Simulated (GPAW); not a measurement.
Runs of GPAW 26.7.0 on AgRh. Symmetry: P-6m2, No. 187, hexagonal system. The conventional cell has a = 2.778 Å, b = 2.778 Å, c = 4.809 Å, α = 90.00°, β = 90.00°, γ = 120.00°. Ag (site symmetry -6m2) is surrounded by 6 Ag at 2.78 Å and 6 Rh at 2.89 Å. Rh (site symmetry -6m2) has 6 Rh at 2.78 Å and 6 Ag at 2.89 Å as nearest neighbours. The cell comes from a database or a generator and needn't be the stable form of this composition.

```csv
task,level,potentials or basis,cell,k mesh,cutoff (eV),smearing,optimizer,fmax,max steps,convergence,eta,gap on the mesh (eV),pressure (GPa)
relaxation of cell and atoms,PBEsol+D3(BJ),"PAW data sets generated in the run's folder for this functional, pw",relaxed,8 × 8 × 4,600,fermi-dirac 0.05 eV,BFGS,0.02 eV/Å,60,density=1e-05 forces=0.0001,-,none,0.0
single point,PBEsol,"PAW data sets generated in the run's folder for this functional, pw",as given,11 × 11 × 6,600,gaussian 0.02 eV,-,-,-,-,-,none,(a)
optical spectrum,LDA,"the program's PAW data sets (release 1.2.1) made for this functional, pw",as given,9 × 9 × 5,500,fermi-dirac 0.05 eV,-,-,-,-,0.1 eV,none,-
single point,RPBE+D4,"the program's PAW data sets (release 1.2.1) made for this functional, pw","atoms moved at random, drawn with an rms of 0.1 Å",11 × 11 × 6,600,methfessel-paxton 0.1 eV,-,-,-,-,-,none,-8.5
single point,PBE,"GPAW PAW data sets (gpaw-data 1.2.1), pw",as given,11 × 11 × 6,600,gaussian 0.1 eV,-,-,-,-,-,none,-1.7
single point,PBE,"GPAW PAW data sets (gpaw-data 1.2.1), pw",as given,11 × 11 × 6,600,gaussian 0.05 eV,-,-,-,-,-,none,-1.7
single point,PBE,"GPAW PAW data sets (gpaw-data 1.2.1), pw",as given,11 × 11 × 6,600,fermi-dirac 0.05 eV,-,-,-,-,-,none,-1.7
```

Alike in all rows: no spin polarisation.

Task: Estimate the missing entries.

Result: (a) -9.8.

Caveats: pairwise dispersion overbinds metals, which lowers pressure and volume (some runs); the real-space grid changes only in steps as the cell moves (some runs); the intraband term hangs on this k mesh (some runs); the long-wavelength limit can be off by several per cent where d states take part (some runs); this smearing can pin the Fermi level at a band edge (some runs).

A k mesh can miss the band edges, and the runs leave out spin-orbit coupling on Ag, Rh.

A gap of «none» marks a metal or a gap under the smearing width.

Not every run made on this cell is shown here.

Cost: 7 timed runs behind this (inputs of 2 atoms) took 24 s to 5 min of wall time each (median 33 s), on one thread of various AMD EPYC, Arm Neoverse and Intel Xeon processors. Of these: PBE single point (3 runs), 24 to 28 s each; PBEsol single point, 33 s; PBEsol+D3(BJ) cell relaxation, 69 s; RPBE+D4 single point, 2.8 min. Each time covers all that its run computed. The hosts were shared with other jobs, which can slow a run.
